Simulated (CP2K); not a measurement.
Crystal: WO3.

```
CELL_PARAMETERS angstrom
3.80620 0.00000 0.00000
0.00000 3.80620 0.00000
0.00000 0.00000 3.80620
ATOMIC_POSITIONS crystal
W 0.00000 0.00000 0.00000
O 0.50000 0.00000 0.00000
O 0.00000 0.50000 0.00000
O 0.00000 0.00000 0.50000
```

The cell comes from a database or a generator and needn't be the stable form of this composition.

Base run:

```yaml
Program: CP2K 2026.2
Functional: PBEsol
Dispersion: D4
Potentials_or_basis: POTENTIAL_UZH W GTH-PBE-q14, O GTH-PBE-q6; TZVP-MOLOPT-PBE-GTH basis
Density_cutoff: 8163 eV
k_mesh: 7 × 7 × 7
Occupations: fermi-dirac, width 0.05 eV
Spin: no spin polarisation
```

Its results: band gap on the k mesh 0.58 eV, indirect (least direct gap 1.74 eV); pressure -4.9 GPa.

The run is repeated on the same cell with these changes: dispersion from D4 to rVV10. What comes out?

Band gap on the k mesh 0.57 eV, indirect (least direct gap 1.74 eV); pressure -4.0 GPa.

Caveats: the potentials were made for another functional, which shifts forces and pressure; spin-orbit coupling is left out, which moves the levels of the heavy elements; an odd mesh through Γ misses points on the zone boundary, where band edges often lie; the basis of atomic orbitals isn't converged, which shifts pressures, moduli and gaps.

Timing: of two timed runs behind this (inputs of 4 atoms), the shorter took 36 s of wall time and the longer 38 s, on one thread of Arm Neoverse V2. Of these: PBEsol+D4 single point, 36 s. Launch command: `OMP_NUM_THREADS=1 cp2k.psmp -i wo3_scf.inp -o wo3_scf.out`. The hosts were shared with other jobs.
